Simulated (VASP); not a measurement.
LiO2:

```
CELL_PARAMETERS angstrom
0.00000 2.34450 2.34450
2.34450 0.00000 2.34450
2.34450 2.34450 0.00000
ATOMIC_POSITIONS crystal
Li 0.00000 0.00000 0.00000
O 0.25000 0.25000 0.25000
O 0.75000 0.75000 0.75000
```

```yaml
Program: VASP 6.6.1
Task: relaxation of cell and atoms
Functional: PBEsol
Potentials_or_basis: VASP PAW PBE potentials, release 64 (Li_sv, O)
Cutoff: 600 eV
k_mesh: 8 × 8 × 8
Occupations: gaussian, width 0.1 eV
Spin: no spin polarisation
```

At the start: pressure -8.1 GPa; volume 8.59 Å³/atom.

Question: How do energy, volume and symmetry change on relaxing?

Answer: Over 3 steps the energy falls by 20.4 meV/atom and the volume is 7.86 Å³/atom (-8.5 %); space group Fm-3m (No. 225, to 0.05 Å).

The path:
```tsv
step	energy change (eV)	largest force (eV/Å)	pressure (GPa)	volume (Å³)
1	0.0000	0.0000	-8.06	25.77
2	-0.0552	0.0000	-2.82	24.20
3	-0.0611	0.0000	-0.16	23.58
```

Final structure:
```
Li O
1.0
     0.00000    2.27599    2.27599
     2.27599    0.00000    2.27599
     2.27599    2.27599    0.00000
Li O
1 2
Direct
  0.00000 0.00000 0.00000
  0.25000 0.25000 0.25000
  0.75000 0.75000 0.75000
```

Caveat: the cutoff is under 1.25 times the usual one of these potentials, so pressure, stress and relaxed cells hold a basis-set (Pulay) error; the PAW data sets were made with another functional, which shifts forces and pressure a little; an odd number of electrons without spin polarisation forces a metal; a magnetic or distorted state may lie lower.

Run time: the PBEsol cell relaxation behind this (3 atoms in its input) needed 31 s on one MPI rank of Intel Xeon Platinum 8559C (Emerald Rapids). Command: `mpirun -np 1 vasp_std > vasp.out`. The host was shared, so the time is rough.
